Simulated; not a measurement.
SrLi2GeS4, settings compared

Input:

```yaml
crystal:
  lattice:
    - [-3.254932, 3.254932, 3.856463]
    - [3.254932, -3.254932, 3.856463]
    - [3.254932, 3.254932, -3.856463]
  atoms:
    - { symbol: Ge, position: [0.5, 0.5, 0.0] }
    - { symbol: S, position: [0.14205, 0.53335, 0.0] }
    - { symbol: S, position: [0.46665, 0.46665, 0.6087] }
    - { symbol: S, position: [0.53335, 0.14205, 0.0] }
    - { symbol: S, position: [0.85795, 0.85795, 0.3913] }
    - { symbol: Sr, position: [0.0, 0.0, 0.0] }
    - { symbol: Li, position: [0.75, 0.25, 0.5] }
    - { symbol: Li, position: [0.25, 0.75, 0.5] }
  symmetry: { tolerance: 0.0003 }
kpoints:
  mp_grid: { grid: [4, 4, 4], shift: [0, 0, 0] }
magnetization:
  spin_polarized: false
scf:
  occupations: { method: cold, width: 0.2078 }
hamiltonian:
  pseudopotentials: { kind: paw }
  xc: pbe
basis:
  ecutwfc: 420
output:
  forces: true
  stress: true
  eigenvalues: true
  write_density: true
  write_potential: true
  elf: true
  volumetric_format: npy
```

The command:

```bash
dft run input.yaml --threads 1 --pin off --max-ram 2560MiB --backend cpu --events-out ev --progress --plain --runs-dir out
```

Origin of the cell: a database entry, scaled a little.

Output of this run (shortened):

```
Pseudopotentials: kind: paw
Pseudopotential: Ge, paw, valence charge 14, recommended cutoff 420 eV (normal), Ge.paw
Pseudopotential: S, paw, valence charge 6, recommended cutoff 420 eV (normal), S.paw
Pseudopotential: Sr, paw, valence charge 10, recommended cutoff 420 eV (normal), Sr.paw
Pseudopotential: Li, paw, valence charge 3, recommended cutoff 420 eV (normal), Li.paw
Functional definition: PBE
  exchange = pbe_x(kappa = kappa, mu = beta*pi^2/3)
  correlation = pbe_c(beta = beta)
Crystal: 8 atoms, lattice volume = 163.430 Å³
Basis set: ecut = 420 eV, 3149 PW (Γ), exchange–correlation on 90×90×90 points (8 copies of the dense FFT grid, shifted against one another)
Bands: 35, of which v1, the nominal top of the filled ones, is band 27 counted from 1 (26 counted from 0)
Symmetry: 8 space group operations
[… 10 lines left out …]
Initial density: superposition of atomic densities (neutral atoms: chi_scale 0, normalization atom), corrected by the library's trained network
Functional: x = pbe(κ = 0.804, μ = 0.219515), c = pbe(β = 0.066725)
SCF iter   1: F=—  HF=-11866.818201 eV  Δρ=9.06e-4  dr2=1.24e-3
SCF iter   2: F=—  HF=-11866.819058 eV  S|Δr|=    0.00e0  Δρ=5.28e-4  dr2=4.45e-4
SCF iter   3: F=—  HF=-11866.819224 eV  S|Δr|=    0.00e0  Δρ=3.39e-4  dr2=1.69e-4
SCF iter   4: F=—  HF=-11866.819472 eV  S|Δr|=    0.00e0  Δρ=7.66e-5  dr2=7.64e-6
SCF iter   5: F=—  HF=-11866.819570 eV  S|Δr|=    0.00e0  Δρ=2.57e-5  dr2=1.16e-6
SCF iter   6: F=—  HF=-11866.819571 eV  S|Δr|=    0.00e0  Δρ=8.67e-6  dr2=1.39e-7
SCF iter   7: F=-11866.819571 eV  HF=-11866.819571 eV  S|Δr|=    0.00e0  Δρ=1.89e-6  dr2=1.14e-8
SCF 1 converged in 7 iterations: F = -11866.819571 eV  dr2 = 1.14e-8
SCF converged after 7 iterations
Stability not checked: this state was not tested for a lower state beside it, because cold or Methfessel-Paxton smearing, or corrected tetrahedra, fill the levels in a way that the test cannot read (fill_not_monotonic; […]
Free energy (F): -11866.819571 eV
Harris-Foulkes:  -11866.819571 eV  (|F-HF|=4.57e-9)
Internal energy: -11866.819571 eV  (E = F + TS)
E sigma→0 (E₀):  -11866.819571 eV
Fermi energy:    6.411269 eV
--- Per-component energies (eV) ---
  E_band       = -459.661634
  E_kinetic    = 833.440441
  E_local      = -4390.464883  (includes V_loc(G=0)·N_el)
  E_nonlocal   = 670.866174
  E_hartree    = 1719.413682
  E_xc         = -662.628198
  E_vxc        = -609.132169  (∫ρ·V_xc dr)
  E_paw        = -7160.635938  (= ΣΔE_a)
  E_vpaw       = -403.197159  (= ΣTr[D̂ρ^β])
  E_aug_tail   = 0.000310  (compensation charges beyond the density's cutoff)
  E_ewald      = -2876.811158
  E_smearing   = 0.000000  (= −TS)
  Σ components = -11866.819571   (vs F -11866.819571, Δ=0.00e0)
--- Forces (eV/Å), atoms counted from 1 ---
  atom   1  Ge     0.000000    -0.000000     0.000000
  atom   2  S      0.312089    -0.312089    -0.316655
  atom   3  S     -0.312089    -0.312089     0.316655
  atom   4  S     -0.312089     0.312089    -0.316655
  atom   5  S      0.312089     0.312089     0.316655
  atom   6  Sr     0.000000     0.000000    -0.000000
  atom   7  Li    -0.000000    -0.000000     0.000000
  atom   8  Li    -0.000000    -0.000000     0.000000
  max |Σ_I F_I| component: 8.25e-17 eV/Å
--- Stress (GPa, compression-positive) ---
        2.952666      -0.000000      -0.000000
       -0.000000       2.952666       0.000000
       -0.000000       0.000000       3.136191
  P = ⅓ Tr σ = 3.0138 GPa (30.138 kbar)
```

The same input was run again with these changes:

1. `scf.mixing.algorithm` default → broyden; `scf.mixing.beta` default → 0.9; `scf.mixing.ndim` default → 4; `scf.mixing.preconditioner` default → resta
2. `basis.ecutwfc` 420 → "350 eV"; `basis.xc_grid` default → 2
3. `scf.mixing.preconditioner` default → kerker; `accuracy` default → high
4. `scf.n_extra_bands` default → 2; `basis.ecutrho_ratio` default → 8; `scf.mixing.preconditioner` default → none

| run | end | SCF iterations | P (GPa) | max force component (eV/Å) | moment (μB) | ΔE(σ→0) (meV/atom) |
| --- | --- | --- | --- | --- | --- | --- |
| base | converged | 7 | 3.01 | 0.317 | – | 0 |
| 1 | converged | 6 | 3.01 | 0.317 | – | 0.00 |
| 2 | converged | 6 | 3.02 | 0.318 | – | 1.81 |
| 3 | converged | 10 | 3.01 | 0.317 | – | 0.00 |
| 4 | converged | 7 | 3.01 | 0.317 | – | 0.00 |

Energies are compared only where functional, datasets, charge and starting cell are the same.

Caveats of the base run: wide smearing.

Run 2: the cutoff lies below the datasets' advice.

The base run took 12 s on 1 thread of Intel(R) Xeon(R) Platinum 8488C (Sapphire Rapids), with other jobs on the host, peak memory 0.47 GiB, from the program's own first density.
